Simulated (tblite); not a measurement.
# GFN2-xTB (tblite) on WS2 (Tungstenite): a test of settings

Which settings matter? One reference run, then one change at a time; some changes are unwise on purpose.

Computed with tblite 0.8.0 (GFN2-xTB (tblite), atoms fixed, no spin polarisation, unless a step's input says otherwise).

2 further runs of the same task are left out: 2 that didn't finish.

### 1 Starting point

Symmetry: R3m, No. 160, trigonal system. Conventional cell: a = 3.172 Å, b = 3.172 Å, c = 18.712 Å, α = 90.00°, β = 90.00°, γ = 120.00°. W (site symmetry 3m) has 6 S at 2.41 Å as nearest neighbours. S (site symmetry 3m) is surrounded by 3 W at 2.41 Å.

Coordinates:

```xyz
3
Lattice="1.5859 0.9156 6.2375 -1.5859 0.9156 6.2375 0.0000 -1.8312 6.2375" Properties=species:S:1:pos:R:3 pbc="T T T"
W     0.0000    0.0000    0.0125
S     0.0000    0.0000    4.6885
S     0.0000    0.0000    7.8120
```

### 2 The reference run

The input, run.py:

```python
import json
from ase import Atoms
from ase.build import make_supercell
from ase.units import Bohr, GPa, Hartree
from tblite.interface import Calculator

atoms = Atoms(['W', 'S', 'S'],
              cell=[[1.58588671, 0.91561212, 6.23747611], [-1.58588671, 0.91561212, 6.23747611], [0.0, -1.83122424, 6.23747611]],
              scaled_positions=[[0.000666224, 0.000666224, 0.000666224], [0.250557955, 0.250557955, 0.250557955], [0.417475821, 0.417475821, 0.417475821]],
              pbc=True)
cluster = make_supercell(atoms, [[0, 3, -3], [3, -3, 0], [-1, -1, -1]])
calc = Calculator('GFN2-xTB', cluster.numbers, cluster.positions / Bohr, lattice=cluster.cell[:] / Bohr, periodic=cluster.pbc)
calc.set('temperature', 0.02 / Hartree)
calc.set('max-iter', 150)
res = calc.singlepoint()
levels = res.get('orbital-energies') * Hartree
nv = round(res.get('orbital-occupations').sum() / 2)
cells = len(cluster) // len(atoms)
out = {'energy_per_cell': res.get('energy') * Hartree / cells, 'homo': levels[nv - 1], 'lumo': levels[nv],
       'stress': (-res.get('virial') * Hartree / cluster.get_volume() / GPa).tolist(), 'charges': res.get('charges')[:len(atoms)].tolist(), 'electrons': 2 * nv / cells}
json.dump(out, open('results.json', 'w'))
for key, value in out.items():
    print(key, value)
```

Launch:

```
python run.py
```

Standard output:

```text
------------------------------------------------------------
  cycle        total energy    energy error   density error
------------------------------------------------------------
      1     -235.6006691403  -2.3659605E+02   5.0520346E-01
      2     -143.5301188565   9.2070550E+01   1.3781368E+00
      3     -242.1038506699  -9.8573732E+01   5.4314394E-01
      4     -235.0974447815   7.0064059E+00   3.8620861E-01
      5     -245.2767384323  -1.0179294E+01   2.3448016E-01
      6     -246.1834195348  -9.0668110E-01   8.0606152E-02
      7     -246.5301752741  -3.4675574E-01   7.5342996E-02
      8     -246.5699582208  -3.9782947E-02   7.0432373E-02
      9     -246.6719570576  -1.0199884E-01   4.0704286E-02
     10     -246.7020138699  -3.0056812E-02   1.5562599E-02
     11     -246.7150861558  -1.3072286E-02   1.0942847E-02
     12     -246.7194669174  -4.3807617E-03   5.8188156E-03
     13     -246.7214540290  -1.9871115E-03   4.7368254E-03
     14     -246.7223374150  -8.8338604E-04   2.2612374E-03
     15     -246.7224945436  -1.5712858E-04   1.1992111E-03
     16     -246.7225301237  -3.5580086E-05   1.5154954E-03
     17     -246.7225729991  -4.2875396E-05   4.8156953E-04
     18     -246.7225861749  -1.3175824E-05   3.5891669E-04
     19     -246.7225880900  -1.9151481E-06   2.2382202E-04
     20     -246.7225887320  -6.4192713E-07   2.1284137E-04
     21     -246.7225899349  -1.2029570E-06   1.4557942E-04
     22     -246.7225903765  -4.4161393E-07   1.1750388E-04
     23     -246.7225905098  -1.3326343E-07   6.9325505E-05
     24     -246.7225904978   1.1955308E-08   6.5926944E-05
     25     -246.7225903339   1.6391425E-07   9.1067284E-05
     26     -246.7225904018  -6.7907564E-08   8.9915876E-05
     27     -246.7225903565   4.5357126E-08   1.2932376E-04
     28     -246.7225905806  -2.2412254E-07   6.6503500E-05
     29     -246.7225907181  -1.3745253E-07   2.7187450E-05
     30     -246.7225907232  -5.1578297E-09   2.3781584E-05
     31     -246.7225907222   9.7398356E-10   2.8940786E-05
     32     -246.7225907313  -9.1114032E-09   1.4892481E-05
------------------------------------------------------------

 total:                                  13.120 sec
energy_per_cell -248.65420953046856
homo -9.481260075241327
lumo -8.062772034020497
stress [[4.043106897864115, -1.7280162134092865e-05, -2.8274535333681804e-07], [-1.7280162134082057e-05, 4.0430881566209145, 4.5749377706029926e-07], [-2.827453532642042e-07, 4.574937766783574e-07, 6.462166379692555]]
charges [-0.1290817519365276, 0.06444308729217803, 0.06464173067415016]
electrons 18.0
```

Run time: 14 s. Hardware: 1 thread of Arm Neoverse V1, shared host; peak memory 0.16 GiB.

Gap 1.42 eV; pressure 4.8 GPa. The 81 atoms of the cluster fold only a few k-points onto the zone centre, so gap and energy may not be converged in the cluster's size.

### 3 Change: accuracy = 0.01

Edit run.py of step 2 so:

```diff
@@ -14,2 +14,3 @@
 calc.set('max-iter', 150)
+calc.set('accuracy', 0.01)
 res = calc.singlepoint()
```

Launch:

```
python run.py
```

Standard output:

```text
------------------------------------------------------------
  cycle        total energy    energy error   density error
------------------------------------------------------------
      1     -235.6006691403  -2.3659605E+02   5.0520346E-01
      2     -143.5301188565   9.2070550E+01   1.3781368E+00
      3     -242.1038506699  -9.8573732E+01   5.4314394E-01
      4     -235.0974447815   7.0064059E+00   3.8620861E-01
      5     -245.2767384323  -1.0179294E+01   2.3448016E-01
      6     -246.1834195348  -9.0668110E-01   8.0606152E-02
      7     -246.5301752741  -3.4675574E-01   7.5342996E-02
      8     -246.5699582208  -3.9782947E-02   7.0432373E-02
      9     -246.6719570576  -1.0199884E-01   4.0704286E-02
     10     -246.7020138699  -3.0056812E-02   1.5562599E-02
     11     -246.7150861558  -1.3072286E-02   1.0942847E-02
     12     -246.7194669174  -4.3807617E-03   5.8188156E-03
     13     -246.7214540290  -1.9871115E-03   4.7368254E-03
     14     -246.7223374150  -8.8338604E-04   2.2612374E-03
     15     -246.7224945436  -1.5712858E-04   1.1992111E-03
     16     -246.7225301237  -3.5580086E-05   1.5154954E-03
     17     -246.7225729991  -4.2875396E-05   4.8156953E-04
     18     -246.7225861749  -1.3175824E-05   3.5891669E-04
     19     -246.7225880900  -1.9151481E-06   2.2382202E-04
     20     -246.7225887320  -6.4192713E-07   2.1284137E-04
     21     -246.7225899349  -1.2029570E-06   1.4557942E-04
     22     -246.7225903765  -4.4161393E-07   1.1750388E-04
     23     -246.7225905098  -1.3326343E-07   6.9325505E-05
     24     -246.7225904978   1.1955308E-08   6.5926944E-05
     25     -246.7225903339   1.6391425E-07   9.1067284E-05
     26     -246.7225904018  -6.7907564E-08   8.9915876E-05
     27     -246.7225903565   4.5357126E-08   1.2932376E-04
[... 24 lines of this table left out ...]
     52     -246.7225907350  -1.1652901E-12   6.4728210E-07
     53     -246.7225907350  -5.9685590E-13   6.4430455E-07
     54     -246.7225907350   0.0000000E+00   6.3948800E-07
     55     -246.7225907350   2.5579538E-13   6.3996764E-07
     56     -246.7225907350   1.7053026E-13   6.4143921E-07
     57     -246.7225907350  -9.0949470E-13   6.3504825E-07
     58     -246.7225907350  -2.3305802E-12   6.1436763E-07
     59     -246.7225907350  -6.8212103E-13   6.0832131E-07
     60     -246.7225907350  -9.9475983E-13   6.0143071E-07
     61     -246.7225907350  -1.8957280E-11   3.9470748E-07
     62     -246.7225907350  -2.9842795E-12   3.3779477E-07
     63     -246.7225907350  -3.3253400E-12   2.8902952E-07
     64     -246.7225907350  -4.5758952E-12   1.6460358E-07
------------------------------------------------------------

 total:                                  19.640 sec
energy_per_cell -248.65420953418467
homo -9.481262866693335
lumo -8.062774822454646
stress [[4.043215562705327, -4.492437891528106e-05, 4.1200257099993666e-08], [-4.492437891518829e-05, 4.04316351195907, 2.6226948168923293e-07], [4.120025709528775e-08, 2.622694813352278e-07, 6.462161822257458]]
charges [-0.1291025365739643, 0.06445240114617506, 0.06465158613002409]
electrons 18.0
```

Wall time 20 s (1 thread of Arm Neoverse V1, shared host); peak memory 0.16 GiB.

Against the reference run the gap moves by 0.00 eV and the energy by 0.0 meV/atom.

### 4 Change: method = IPEA1-xTB

Edit run.py of step 3 so:

```diff
@@ -11,6 +11,5 @@
 cluster = make_supercell(atoms, [[0, 3, -3], [3, -3, 0], [-1, -1, -1]])
-calc = Calculator('GFN2-xTB', cluster.numbers, cluster.positions / Bohr, lattice=cluster.cell[:] / Bohr, periodic=cluster.pbc)
+calc = Calculator('IPEA1-xTB', cluster.numbers, cluster.positions / Bohr, lattice=cluster.cell[:] / Bohr, periodic=cluster.pbc)
 calc.set('temperature', 0.02 / Hartree)
 calc.set('max-iter', 150)
-calc.set('accuracy', 0.01)
 res = calc.singlepoint()
```

Launch:

```
python run.py
```

Standard output:

```text
------------------------------------------------------------
  cycle        total energy    energy error   density error
------------------------------------------------------------
      1     -257.6188062269  -2.5768891E+02   8.3876701E-01
      2     -254.4582947963   3.1605114E+00   9.2371331E-01
      3     -267.3593627194  -1.2901068E+01   3.4107957E-01
      4     -267.2901418073   6.9220912E-02   5.9995655E-02
      5     -267.3751371916  -8.4995384E-02   1.9746903E-03
      6     -267.3751982548  -6.1063160E-05   7.8551269E-04
      7     -267.3752075029  -9.2481380E-06   1.6405686E-04
      8     -267.3752078928  -3.8986428E-07   1.6112270E-05
------------------------------------------------------------

 total:                                   5.517 sec
energy_per_cell -269.46851834503644
homo -9.32925683132171
lumo -6.50069616101081
stress [[0.4337680204695509, 3.8017188233084143e-13, 5.227745874194358e-14], [3.805909836935151e-13, 0.43376777675857464, 6.191226347830753e-10], [5.2091211770054384e-14, 6.191230831235744e-10, -0.5766261285046252]]
charges [0.48194609129156896, -0.24013616609160524, -0.24180992520565828]
electrons 18.0
```

It took 6.2 s on 1 thread of Arm Neoverse V1, shared host; peak memory 0.16 GiB.

Totals of another method or basis aren't compared here.

### 5 Change: temperature = 0.1

Edit run.py of step 4 so:

```diff
@@ -11,4 +11,4 @@
 cluster = make_supercell(atoms, [[0, 3, -3], [3, -3, 0], [-1, -1, -1]])
-calc = Calculator('IPEA1-xTB', cluster.numbers, cluster.positions / Bohr, lattice=cluster.cell[:] / Bohr, periodic=cluster.pbc)
-calc.set('temperature', 0.02 / Hartree)
+calc = Calculator('GFN2-xTB', cluster.numbers, cluster.positions / Bohr, lattice=cluster.cell[:] / Bohr, periodic=cluster.pbc)
+calc.set('temperature', 0.1 / Hartree)
 calc.set('max-iter', 150)
```

Launch:

```
python run.py
```

Standard output:

```text
------------------------------------------------------------
  cycle        total energy    energy error   density error
------------------------------------------------------------
      1     -235.5936334221  -2.3658902E+02   5.0557614E-01
      2     -142.5299646924   9.3063669E+01   1.3699542E+00
      3     -241.4036571802  -9.8873692E+01   5.7490492E-01
      4     -235.3527125276   6.0509447E+00   3.7927638E-01
      5     -245.2678829295  -9.9151704E+00   2.3716845E-01
      6     -246.1864189959  -9.1853607E-01   8.0910939E-02
      7     -246.5291686977  -3.4274970E-01   7.6525623E-02
      8     -246.5688405598  -3.9671862E-02   7.1285804E-02
      9     -246.6707928460  -1.0195229E-01   4.1741622E-02
     10     -246.7022680790  -3.1475233E-02   1.5505421E-02
     11     -246.7152260151  -1.2957936E-02   1.0935348E-02
     12     -246.7197788781  -4.5528630E-03   5.5890091E-03
     13     -246.7215685685  -1.7896905E-03   4.1960083E-03
     14     -246.7223647528  -7.9618430E-04   2.4357725E-03
     15     -246.7225545113  -1.8975843E-04   1.3308891E-03
     16     -246.7226019333  -4.7422050E-05   1.2189733E-03
     17     -246.7226301183  -2.8185005E-05   7.8484855E-04
     18     -246.7226550392  -2.4920916E-05   4.2599101E-04
     19     -246.7226571947  -2.1554604E-06   2.2794403E-04
     20     -246.7226578271  -6.3240353E-07   2.1519605E-04
     21     -246.7226588980  -1.0708862E-06   1.5716861E-04
     22     -246.7226594152  -5.1723893E-07   1.2524382E-04
     23     -246.7226596158  -2.0053500E-07   6.7159562E-05
     24     -246.7226596160  -2.9137937E-10   5.9337607E-05
     25     -246.7226594891   1.2695384E-07   9.2489649E-05
     26     -246.7226595028  -1.3720154E-08   9.2788580E-05
     27     -246.7226594701   3.2700683E-08   1.1999513E-04
     28     -246.7226593273   1.4283813E-07   9.1304054E-05
     29     -246.7226597961  -4.6885290E-07   3.6542672E-05
     30     -246.7226598141  -1.7960076E-08   2.5730997E-05
     31     -246.7226598108   3.3111007E-09   3.0231590E-05
     32     -246.7226598221  -1.1310846E-08   1.6672223E-05
------------------------------------------------------------

 total:                                  13.206 sec
energy_per_cell -248.65427916212388
homo -9.481253873719726
lumo -8.062756402634879
stress [[4.049533276425758, -1.5893266120352614e-05, -2.9727334644965557e-07], [-1.5893266120341633e-05, 4.049515905018472, 4.6694047201252147e-07], [-2.9727334636074056e-07, 4.669404716507319e-07, 6.459863584052342]]
charges [-0.1290700187940691, 0.06443812238564445, 0.06463608821521089]
electrons 18.0
```

It took 14 s on 1 thread of Arm Neoverse V1, shared host; peak memory 0.16 GiB.

Against the reference run the gap moves by 0.00 eV and the energy by 0.0 meV/atom.

### 6 Change: max-iter = 2

Edit run.py of step 5 so:

```diff
@@ -12,4 +12,4 @@
 calc = Calculator('GFN2-xTB', cluster.numbers, cluster.positions / Bohr, lattice=cluster.cell[:] / Bohr, periodic=cluster.pbc)
-calc.set('temperature', 0.1 / Hartree)
-calc.set('max-iter', 150)
+calc.set('temperature', 0.02 / Hartree)
+calc.set('max-iter', 2)
 res = calc.singlepoint()
```

Launch:

```
python run.py
```

Standard output:

```text
[... start of the log left out ...]
------------------------------------------------------------
  cycle        total energy    energy error   density error
------------------------------------------------------------
      1     -235.6006691403  -2.3659605E+02   5.0520346E-01
      2     -143.5301188565   9.2070550E+01   1.3781368E+00
------------------------------------------------------------

 total:                                   7.203 sec
tblite.exceptions.TBLiteRuntimeError: SCF not converged in 2 cycles
```

Run time: 7.8 s. Hardware: 1 thread of Arm Neoverse V1, shared host; peak memory 0.16 GiB.

The run did not converge.

### 7 Change: cluster = 1x1x1

Edit run.py of step 6 so:

```diff
@@ -10,6 +10,6 @@
               pbc=True)
-cluster = make_supercell(atoms, [[0, 3, -3], [3, -3, 0], [-1, -1, -1]])
+cluster = make_supercell(atoms, [[0, 1, -1], [1, -1, 0], [-1, -1, -1]])
 calc = Calculator('GFN2-xTB', cluster.numbers, cluster.positions / Bohr, lattice=cluster.cell[:] / Bohr, periodic=cluster.pbc)
 calc.set('temperature', 0.02 / Hartree)
-calc.set('max-iter', 2)
+calc.set('max-iter', 150)
 res = calc.singlepoint()
```

Launch:

```
python run.py
```

Standard output:

```text
------------------------------------------------------------
  cycle        total energy    energy error   density error
------------------------------------------------------------
      1     -25.95517898753  -2.6065777E+01   9.9400193E-01
      2     -8.703874705766   1.7251304E+01   4.0751587E+00
      3     -26.93540192074  -1.8231527E+01   2.1146858E-01
      4     -24.42934179451   2.5060601E+00   5.0002048E-01
      5     -26.83349579057  -2.4041540E+00   1.6698416E-01
      6     -26.86446969212  -3.0973902E-02   1.0645901E-01
      7     -26.95408866223  -8.9618970E-02   4.0356139E-02
      8     -26.95663436067  -2.5456984E-03   3.4472978E-02
      9     -26.95735897475  -7.2461408E-04   3.6598647E-02
     10     -26.95994824958  -2.5892748E-03   2.7951045E-02
     11     -26.96900116207  -9.0529125E-03   5.7433681E-03
     12     -26.96918384872  -1.8268665E-04   1.8016004E-03
     13     -26.96920332727  -1.9478556E-05   1.5222880E-03
     14     -26.96919326841   1.0058861E-05   3.7531549E-03
     15     -26.96921106756  -1.7799149E-05   6.9135498E-04
     16     -26.96921134802  -2.8045987E-07   7.1938422E-04
     17     -26.96921192626  -5.7824536E-07   2.5051890E-04
     18     -26.96921137040   5.5586461E-07   7.2080146E-04
     19     -26.96921194247  -5.7207136E-07   1.1805761E-04
     20     -26.96921196732  -2.4851751E-08   1.0433992E-04
     21     -26.96921201213  -4.4810751E-08   6.8383993E-05
     22     -26.96921201046   1.6694379E-09   8.2250668E-05
     23     -26.96921197665   3.3815382E-08   4.8653905E-05
     24     -26.96921200800  -3.1354897E-08   5.5089212E-05
     25     -26.96921200972  -1.7200108E-09   5.1268136E-05
     26     -26.96921200821   1.5102799E-09   5.4602942E-05
     27     -26.96921198909   1.9122595E-08   9.7554842E-05
     28     -26.96921198628   2.8120333E-09   1.0972717E-04
     29     -26.96921200807  -2.1788644E-08   6.0968186E-05
     30     -26.96921202052  -1.2455708E-08   1.1116206E-05
------------------------------------------------------------

 total:                                   0.966 sec
energy_per_cell -244.62321302115888
homo -8.557326517399474
lumo -7.6058599235002395
stress [[22.805732369142056, -8.755458495575573e-05, 4.625367284933033e-08], [-8.755458495626653e-05, 22.805631530222428, -2.508234445396852e-07], [4.625367237054227e-08, -2.5082344488509847e-07, 37.001272936573166]]
charges [-0.3837724840225778, 0.1918787659294788, 0.19188212796089735]
electrons 18.0
```

It took 1.6 s on 1 thread of Arm Neoverse V1, shared host; peak memory 0.091 GiB.

Against the reference run the gap moves by -0.47 eV and the energy by +1343.7 meV/atom. One cell at the zone centre alone can't describe the crystal.

### 8 What moved

| change | ends | gap (eV) | energy (meV/atom) | pressure (GPa) | time |
| --- | --- | --- | --- | --- | --- |
| none | converged | 1.42 | 0 | 4.8 | 14 s |
| accuracy = 0.01 | converged | 0.00 | 0.0 | 0.0 | 20 s |
| method = IPEA1-xTB | converged | +1.41 | – | -4.8 | 6.2 s |
| temperature = 0.1 | converged | 0.00 | 0.0 | 0.0 | 14 s |
| max-iter = 2 | not converged | – | – | – | 7.8 s |
| cluster = 1x1x1 | converged | -0.47 | +1343.7 | +22.7 | 1.6 s |

The first row holds values, the others changes from it. Keys are the program's: temperature in eV (tblite) or K (CP2K), cutoffs in Ry, CUTOFP in Å. Among the numerical settings, cluster = 1x1x1 moves the energy most (+1343.7 meV/atom). 1 of the 5 changes gave no result. The changed runs test settings; they are no properties of the crystal.
